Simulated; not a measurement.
## Field gradients of ZrSe3 from run to run

Cell of run 1: a COD entry, taken as it stands.

Space group P2_1/m (No. 11); a = 5.4100, b = 3.7700, c = 9.4500 Å, β = 97.50°.

```
site  Wyckoff  site symmetry       x       y       z
  Zr       2e              m  0.7150  0.2500  0.3430
 Se3       2e              m  0.8880  0.7500  0.1690
 Se5       2e              m  0.4550  0.7500  0.1750
 Se7       2e              m  0.7640  0.7500  0.5530
```

One atom of each set is listed.

Relaxed positions (PBE, cell held):

Zr (0.7143, 0.2500, 0.3423)
Se3 (0.8894, 0.7500, 0.1666)
Se5 (0.4515, 0.7500, 0.1737)
Se7 (0.7631, 0.7500, 0.5551)

All runs are DFT with the program (plane waves and PAW, scalar-relativistic unless spin–orbit coupling is named, Γ-centred meshes, Fermi–Dirac smearing where given) in this cell.

Run 1: PBE, atoms as given; 420 eV, 8×12×5 k-points, smearing 0.02 eV.
Run 2: PBE, atoms relaxed; 420 eV, 8×12×5 k-points, smearing 0.02 eV.
Run 3: r2SCAN, at the relaxed atoms; 500 eV, 8×12×5 k-points, smearing 0.02 eV.

| run | Zr V_zz (η) | Se3 V_zz (η) | Se5 V_zz (η) | Se7 V_zz (η) |
| --- | --- | --- | --- | --- |
| 1 | -0.54 (0.96) | 47.9 (0.07) | 47.5 (0.07) | 4.16 (0.94) |
| 2 | -0.30 (0.84) | 48.5 (0.05) | 47.9 (0.05) | -4.17 (0.91) |
| 3 | ? | ? | ? | ? |

V_zz in 10²¹ V/m².

Task: Estimate the row of run 3.

Result: Zr: -0.55 (0.56); Se3: 51.0 (0.06); Se5: 50.3 (0.07); Se7: -4.16 (0.78). It lies nearest to run 2, from whose tensors on these sites it differs by 2.44 at most (largest principal value of the difference, on Se3). Taken one at a time, the functional (r2SCAN with its higher cutoff) moves the tensors on these sites by up to 2.44 (largest principal value of the change, on Se3), the positions of the atoms (as given or relaxed) by 0.70 (Se3). On some sites the largest principal value moves to another axis from run to run, and the sign of V_zz can flip with it. On Se7 η is near 1, so the change of sign is little more than a relabelling of axes.

Without spin–orbit coupling (the program notes it for Zr) the gradients can shift by some per cent, and by up to a factor of two, as the program warns. In runs 1, 2, 3 the gap is small for the k-mesh or the smearing, and small gradients can still move by 0.1 × 10²¹ V/m² or more. In runs 1, 3 the atoms aren't at the calculated equilibrium (largest force 0.36, 0.36 eV/Å).

Run times: 3 timed runs behind this (inputs of 8 atoms) took 2.7 to 7.1 min of wall time each, on one thread of Arm Neoverse V2. Launch command: `dft run input.yaml --threads 1 --pin off --max-ram 3072MiB --backend cpu --events-out ev --progress --plain --runs-dir out`. The hosts were shared with other jobs. The program was a development build.
